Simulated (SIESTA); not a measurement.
Ta2Se:

```
CELL_PARAMETERS angstrom
3.37500 0.00000 0.00000
0.00000 3.37500 0.00000
0.00000 0.00000 9.83200
ATOMIC_POSITIONS crystal
Ta 0.00000 0.50000 0.92240
Ta 0.50000 0.00000 0.07760
Ta 0.00000 0.50000 0.24470
Ta 0.50000 0.00000 0.75530
Se 0.00000 0.50000 0.63350
Se 0.50000 0.00000 0.36650
```

Base run:

| Quantity | Value |
| --- | --- |
| Program | SIESTA 5.4.2 |
| Functional | PBEsol |
| Potentials or basis | PseudoDojo 0.4 standard (PBEsol files) |
| Basis | DZP (energy shift 0.003 Ry; two zetas on semicore shells) |
| Grid cutoff | 800 Ry |
| Energy shift | 0.003 Ry |
| k mesh | 8 × 8 × 3 |
| Occupations | fermi-dirac, width 0.05 eV |
| Spin | no spin polarisation |

Its results: band gap on the k mesh none (metal or under the smearing width); pressure 0.1 GPa; largest force 0.684 eV/Å.

Task: The run is repeated on the same cell with these changes: functional from PBEsol to LDA; potentials or basis from PseudoDojo 0.4 standard (PBEsol files) to PseudoDojo 0.4 standard (LDA files). What comes out?

Result: Band gap on the k mesh none (metal or under the smearing width); pressure -4.3 GPa; largest force 0.804 eV/Å.

Caveats: short orbitals over semicore shells can move pressures by several GPa; the basis of atomic orbitals isn't converged, which shifts pressures, moduli and gaps.

Not every run made on this cell is shown here.

Wall times with 6 atoms in the input: PBEsol band structure, 2.8 min on one thread of Arm Neoverse V2; LDA band structure, 3.3 min on one thread of Arm Neoverse V1. Launch command: `siesta < Ta2Se.fdf > Ta2Se.out 2>&1`. This isn't a like-for-like benchmark. The hosts were shared with other jobs.
